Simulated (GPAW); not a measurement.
The system is YSe.

```xyz
2
Lattice="0.0000 2.8515 2.8515 2.8515 0.0000 2.8515 2.8515 2.8515 0.0000" Properties=species:S:1:pos:R:3 pbc="T T T"
Y     2.8515    2.8515    2.8515
Se    0.0000    0.0000    0.0000
```

| Quantity | Value |
| --- | --- |
| Program | GPAW 26.7.0 |
| Task | single point |
| Functional | PBE |
| Potentials or basis | GPAW PAW data sets (gpaw-data 1.2.1) |
| Cutoff | 600 eV |
| Basis | pw |
| k mesh | 8 × 8 × 8 |
| Occupations | fermi-dirac, width 0.05 eV |
| Spin | no spin polarisation |

On this cell: pressure 2.8 GPa; largest force zero by symmetry; band gap on the k mesh none (metal or under the smearing width).

The same run follows on a disturbed copy (atoms moved at random, drawn with an rms of 0.05 Å):

```
Y Se
1.0
     0.00000    2.85150    2.85150
     2.85150    0.00000    2.85150
     2.85150    2.85150    0.00000
Y Se
1 1
Direct
  0.50499 0.50259 0.50176
  0.99530 0.01684 0.00521
```

Q: What changes?

A: The energy (extrapolated to zero smearing) moves by +5.3 meV/atom; pressure 2.9 GPa; largest force 0.384 eV/Å; band gap on the k mesh none (metal or under the smearing width).

Forces on the atoms (eV/Å):
```
Y    0.352 -0.123  0.090
Se  -0.352  0.123 -0.090
```

Stress tensor (GPa, compression positive):
```
 3.08  0.02 -0.02
 0.02  2.80  0.01
-0.02  0.01  2.79
```

Of two timed runs behind this (PBE single point; inputs of 2 atoms), the shorter took 16 s of wall time and the longer 2.3 min, on one thread of Arm Neoverse V1 or Arm Neoverse V2. The hosts were shared with other jobs, which can slow a run.
